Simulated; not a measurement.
**TlCu2S2 (Thalcusite): convergence with k mesh**

Input of the first run (k mesh 2 × 2 × 3); the others differ in this setting and in those tied to it:

Contents of input.yaml:

```yaml
crystal:
  lattice:
    - [-1.88855, 1.88855, 6.68955]
    - [1.88855, -1.88855, 6.68955]
    - [1.88855, 1.88855, -6.68955]
  atoms:
    - { symbol: Tl, position: [-0.001753, -0.006888, -0.012262] }
    - { symbol: Cu, position: [0.247346, 0.748262, 0.495633] }
    - { symbol: Cu, position: [0.744742, 0.262696, 0.508785] }
    - { symbol: S, position: [0.639079, 0.65553, 0.01333] }
    - { symbol: S, position: [0.358414, 0.354068, -0.006914] }
hamiltonian:
  xc: r2scan
  pseudopotentials: { kind: paw }
  hubbard: { sites: [{ species: Cu, l: d, u_eff: 4.5 }] }
kpoints:
  mp_grid: { grid: [2, 2, 3] }
scf:
  occupations: { method: gaussian, width: 0.05 }
output:
  forces: true
  stress: true
  eigenvalues: true
```

Potentials or basis: built-in PAW.

The run is started by

```bash
$ dft run input.yaml --threads 2 --pin off --max-ram 5632MiB --backend cpu --events-out ev --progress --plain --runs-dir out
```

The cell isn't the ideal one: atoms moved at random, drawn with an rms of 0.05 Å.

Hardware: 2 threads of Arm Neoverse V2 (shared host).

The values tried are 2 × 2 × 3, 3 × 3 × 4, 4 × 4 × 5, 4 × 4 × 6, 5 × 5 × 7, 7 × 7 × 9, 8 × 8 × 11, 10 × 10 × 14, 12 × 12 × 16, loosest first. From which on does the energy stay within 1 meV/atom of the tightest run that finished?

From 5 × 5 × 7 on.

```csv
k mesh,"energy less the tightest run, at zero smearing (meV/atom)",pressure (GPa),largest force (eV/Å),SCF cycles,CPU time (s),peak memory (GiB)
2 × 2 × 3,21.92,-1.12,0.678,12,16,0.55
3 × 3 × 4,7.53,-1.42,0.543,11,29,0.59
4 × 4 × 5,6.67,-1.25,0.650,11,54,0.69
4 × 4 × 6,3.07,-1.30,0.652,11,66,0.74
5 × 5 × 7,-0.99,-1.40,0.606,11,100,0.9
7 × 7 × 9,0.17,-1.38,0.617,11,210,1.5
8 × 8 × 11,0.27,-1.38,0.621,11,330,2.1
10 × 10 × 14,0.00,-1.38,0.621,11,690,3.6
12 × 12 × 16,timed out after 620 s,-,-,-,-,-
```

Against the tightest run, the pressure stays within 0.1 GPa from 4 × 4 × 6 on; the largest force stays within 0.005 eV/Å from 7 × 7 × 9 on. Meshes of other sizes hit other points, so gaps and Fermi surfaces needn't settle smoothly. The tightest run that finished is the yardstick and may itself not be fully converged.

Caveat, for the tightest run too: the run has no spin polarisation; U without spin polarisation on a metal has little footing; the PAW data sets come from PBE, with cores solved anew for the run's functional, which leaves a small shift of forces and pressure. The run has no spin-orbit coupling, so splittings on Tl are missing.
